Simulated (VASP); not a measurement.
Crystal: AsRu.

```
Ru As
1.0
     5.73150    0.00000    0.00000
     0.00000    3.34278    0.00000
     0.00000    0.00000    6.36869
Ru As
4 4
Cartesian
  0.0311 2.5071 1.3022
  5.7004 0.8357 5.0665
  2.8969 2.5071 1.8822
  2.8346 0.8357 4.4865
  4.6069 2.5071 3.6295
  1.1246 0.8357 2.7391
  1.7411 2.5071 5.9235
  3.9904 0.8357 0.4452
```

The cell is a database's computed one.

```yaml
Program: VASP 6.6.1
Task: single point
Functional: PBE
Potentials_or_basis: VASP PAW PBE potentials, release 64 (Ru_pv, As)
Cutoff: 520 eV
k_mesh: 5 × 8 × 4
Occupations: fermi-dirac, width 0.05 eV
Spin: no spin polarisation
```

On this cell: pressure 3.4 GPa; largest force 0.187 eV/Å; band gap on the k mesh none (metal or under the smearing width).

The same run follows on a disturbed copy (atoms moved at random, drawn with an rms of 0.05 Å):

```
Ru As
1.0
     5.73150    0.00000    0.00000
     0.00000    3.34278    0.00000
     0.00000    0.00000    6.36869
Ru As
4 4
Direct
  0.00460 0.75250 0.20949
  0.99430 0.26375 0.79955
  0.50825 0.73969 0.29705
  0.49796 0.25331 0.70422
  0.80028 0.75546 0.56509
  0.18851 0.25664 0.42780
  0.30081 0.74201 0.92606
  0.70347 0.24321 0.06651
```

Q: What does the disturbed cell give?

A: The energy (extrapolated to zero smearing) moves by +12.6 meV/atom; pressure 4.0 GPa; largest force 0.908 eV/Å; band gap on the k mesh none (metal or under the smearing width).

Forces in eV/Å, atoms in the order of the input:
```
Ru   0.082  0.054 -0.676
Ru   0.430 -0.288 -0.405
Ru  -0.600  0.147 -0.401
Ru  -0.296 -0.230 -0.373
As   0.312  0.023  0.550
As   0.727 -0.214  0.488
As   0.150  0.414  0.404
As  -0.804  0.094  0.411
```

Stress tensor (GPa, compression positive):
```
 3.75 -0.26 -0.25
-0.26  3.27  0.09
-0.25  0.09  4.83
```

Of two timed runs behind this (PBE single point; inputs of 8 atoms), the shorter took 2.8 min of wall time and the longer 5.8 min, on one MPI rank of AMD EPYC 9R45 (Zen 5). Launch command: `mpirun -np 1 vasp_std > vasp.out`. The hosts were shared with other jobs, which can slow a run.
